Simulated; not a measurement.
**Structure relaxation of IrO2**

Theory: DFT PBE, scalar-relativistic, plane waves, PAW. Cutoff 420 eV, Γ-centred k mesh, Gaussian smearing, no spin polarisation in the final step.

This is the end of a relaxation of cell and atoms.

```xyz
6
Lattice="4.5288 0.0000 0.0000 0.0000 4.5288 0.0000 0.0000 0.0000 3.1799" Properties=species:S:1:pos:R:3 pbc="T T T"
Ir    2.2644    2.2644    1.5899
Ir    0.0000    0.0000    0.0000
O     3.1321    3.1321    0.0000
O     3.6612    0.8677    1.5899
O     1.3968    1.3968    0.0000
O     0.8677    3.6612    1.5899
```

Formation energies are uncorrected and refer to the elements' standard structures at the same level (O₂ as a molecule).

(1) What space group does it have?

(2) What is its formation energy per atom?

(3) Is it a metal?

## Answers

(1) P4_2/mnm (No. 136). Conventional cell: a = 4.529 Å, c = 3.180 Å. Ir is coordinated by 6 O at 1.98–2.01 Å; around O lie 3 Ir at 1.98–2.01 Å.

(2) -0.79 eV/atom.

(3) Yes, bands cross the Fermi level on the 8×8×12 mesh.

The final run used a 8×8×12 mesh on its 6-atom cell and 0.10 eV smearing. For metals, differences of a few meV/atom aren't resolved. Spin–orbit coupling is left out.

Cost: 2 runs of about 0.7 core-minutes in all, on Intel Xeon 6975P-C (Granite Rapids) (shared hosts).